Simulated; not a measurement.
## AgO: do energies and stresses tell the same story?

All numbers below come from DFT PBE, scalar-relativistic, plane waves, PAW.

Plane waves to 420 eV, a k mesh through Γ of 14×14×14 on the computed 2-atom cell and Gaussian smearing (0.10 eV); no spin polarisation.

Relaxed cell: F-43m, a = 5.046 Å, b = 5.046 Å, c = 5.046 Å, α = 90.00°, β = 90.00°, γ = 90.00°, 2 atoms in the primitive cell. Whether it is the stable form of this composition wasn't checked.

Energies at zero smearing and pressures from the stress tensor, at volumes with shape and atoms relaxed:
```
V (Å³/atom) E − E(first) (meV/atom) P (GPa)
     14.132                     0.00    15.89
     14.614                   -39.71    10.78
     15.095                   -65.41     6.53
     15.577                   -79.39     2.99
     16.059                   -83.66     0.03
     16.541                   -79.81    -2.42
     17.022                   -69.23    -4.46
     17.665                   -46.60    -6.64
```

Question: Check P = −dE/dV between neighbouring volumes, and get the bulk modulus from the pressures alone.

Answer: With 1 eV/Å³ = 160.2 GPa:
```tsv
middle V (Å³/atom)	−ΔE/ΔV (GPa)	mean P (GPa)
14.373	13.205	13.337
14.854	8.550	8.654
15.336	4.648	4.757
15.818	1.420	1.509
16.300	-1.282	-1.194
16.782	-3.515	-3.440
17.344	-5.646	-5.551
```

The two differ by 0.13 GPa at most. The mean of two end pressures misses the average over a step by about ΔV² P″/12, up to 0.08 GPa here; with that taken off 0.06 GPa remains. The stress is the derivative of the free energy, not of the energy at zero smearing, and with free energies 0.01 GPa remains. Around V = 16.059 Å³/atom, the two neighbours give B = −V ΔP/ΔV = 16.059 × 5.41 / 0.964 = 90.1 GPa, against B0 = 89.6 GPa from the Birch–Murnaghan fit of the energies.

Spin polarisation was left out, and a magnetic state may lie lower.

Wall time of the runs with 2 atoms in the input, where recorded: PBE single point (8 runs), 4.1 to 30 s each on one thread (processor not recorded); PBE cell relaxation, 8.4 s on 2 threads of Arm Neoverse V1. This isn't a like-for-like benchmark. Some hosts were shared, and the program was a development build.
